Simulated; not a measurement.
Write the native input for the program that does the following.

```
Task                : single point
Functional          : PBE
Potentials or basis : built-in PAW
Cutoff              : 420 eV (not typed: the program's choice for these potentials)
k mesh              : 6 × 6 × 8
Occupations         : gaussian, width 0.02 eV
Spin                : no spin polarisation
```

The system is TlBi2.

```
CELL_PARAMETERS angstrom
5.70866 0.00000 0.00000
-2.85433 4.94385 0.00000
0.00000 0.00000 3.39376
ATOMIC_POSITIONS crystal
Bi 0.33333 0.66667 0.50000
Bi 0.66667 0.33333 0.50000
Tl 0.00000 0.00000 0.00000
```

The cell is a database's computed one.

These files were run (other wordings do the same):

input.yaml

```yaml
crystal:
  lattice:
    - [5.7086645028, 0.0, 0.0]
    - [-2.8543322514, 4.9438484811, 0.0]
    - [0.0, 0.0, 3.39375558]
  atoms:
    - { symbol: Bi, position: [0.3333333333, 0.6666666667, 0.5] }
    - { symbol: Bi, position: [0.6666666667, 0.3333333333, 0.5] }
    - { symbol: Tl, position: [0.0, 0.0, 0.0] }
hamiltonian:
  xc: pbe
  pseudopotentials: { kind: paw }
kpoints:
  mp_grid: { grid: [6, 6, 8] }
scf:
  occupations: { method: gaussian, width: 0.02 }
output:
  forces: true
  stress: true
  eigenvalues: true
```

Potentials or basis: built-in PAW.

The run is started by

```console
$ dft run input.yaml --threads 2 --pin off --max-ram 5632MiB --backend cpu --events-out ev --progress --plain --runs-dir out
```

It gave:

```json
{
 "Pressure": "0.8 GPa",
 "Band gap on the k mesh": "none (metal or under the smearing width)"
}
```

Caveat: spin-orbit coupling is left out, which moves the levels of the heavy elements.

Wall time 1.4 s on 2 threads of Intel(R) Xeon(R) Platinum 8488C (Sapphire Rapids) (shared host), peak memory 0.46 GiB.
